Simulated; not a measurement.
Write the native input for the program that does the following.

```
Task                                : band structure
Functional                          : PBE
Potentials or basis                 : built-in PAW
Cutoff                              : 420 eV (not typed: the program's choice for these potentials)
k mesh                              : 7 × 7 × 7
Occupations                         : fermi-dirac, width 0.05 eV
Spin                                : non-collinear spin, ferromagnetic start, spin-orbit coupling
Starting moments                    : [[0.0, 0.0, 0.0], [3.0, 0.0, 0.0], [0.0, 0.0, 0.0], [0.0, 0.0, 0.0]] μB
Path                                : [["G", "L", "B1"], ["B", "Z", "G", "X"], ["Q", "F", "P1", "Z"], ["L", "P"]]
Points for each segment of the path : 14
```

Crystal: CrAgS2.

```
CELL_PARAMETERS angstrom
1.74870 1.00961 6.82700
-1.74870 1.00961 6.82700
0.00000 -2.01922 6.82700
ATOMIC_POSITIONS crystal
Ag 0.84400 0.84400 0.84400
Cr 0.00000 0.00000 0.00000
S 0.26590 0.26590 0.26590
S 0.72870 0.72870 0.72870
```

These files were run (other wordings do the same):

input.yaml

```yaml
crystal:
  lattice:
    - [1.7487, 1.0096124157, 6.827]
    - [-1.7487, 1.0096124157, 6.827]
    - [0.0, -2.0192248315, 6.827]
  atoms:
    - { symbol: Ag, position: [0.844, 0.844, 0.844] }
    - { symbol: Cr, position: [0.0, 0.0, 0.0], spin: 3.0, spin_axis: [3.0, 0.0, 0.0] }
    - { symbol: S, position: [0.2659, 0.2659, 0.2659] }
    - { symbol: S, position: [0.7287, 0.7287, 0.7287] }
hamiltonian:
  xc: pbe
  pseudopotentials: { kind: paw_fr }
magnetization:
  noncollinear: true
  spin_orbit: true
kpoints:
  mp_grid: { grid: [7, 7, 7] }
  band_path:
    path:
      - [[0.0, 0.0, 0.0], [0.5, 0.0, 0.0], [0.5, 0.1812466927, -0.1812466927]]
      - [[0.8187533073, 0.5, 0.1812466927], [0.5, 0.5, 0.5], [0.0, 0.0, 0.0], [0.3406233464, 0.0, -0.3406233464]]
      - [[0.6593766536, 0.3406233464, 0.0], [0.5, 0.5, 0.0], [0.6593766536, 0.6593766536, 0.1812466927], [0.5, 0.5, 0.5]]
      - [[0.5, 0.0, 0.0], [0.8187533073, 0.3406233464, 0.3406233464]]
    npoints: 14
scf:
  occupations: { method: fermi_dirac, width: 0.05 }
  n_extra_bands: 10
output:
  forces: true
  stress: true
  eigenvalues: true
  fatbands: true
```

Potentials or basis: built-in PAW.

Run with:

```console
$ dft run input.yaml --threads 2 --pin off --max-ram 5632MiB --backend cpu --events-out ev --progress --plain --runs-dir out
```

It gave:

```
Pressure                : 1.1 GPa
Largest force           : 0.537 eV/Å
Band gap on the k mesh  : 0.74 eV, indirect (least direct gap 0.99 eV)
Band gap along the path : 0.71 eV, indirect (least direct gap 0.90 eV)
Net moment              : 3.00 μB per cell
Absolute moment         : 3.26 μB per cell
```

Caveat: a cell with one magnetic atom can't hold antiferromagnetic order, which such compounds often take; the thresholds are loose for stress.

Run time: 120 s on 2 threads of Intel(R) Xeon(R) Platinum 8488C (Sapphire Rapids), on a shared host, peak memory 1.5 GiB.
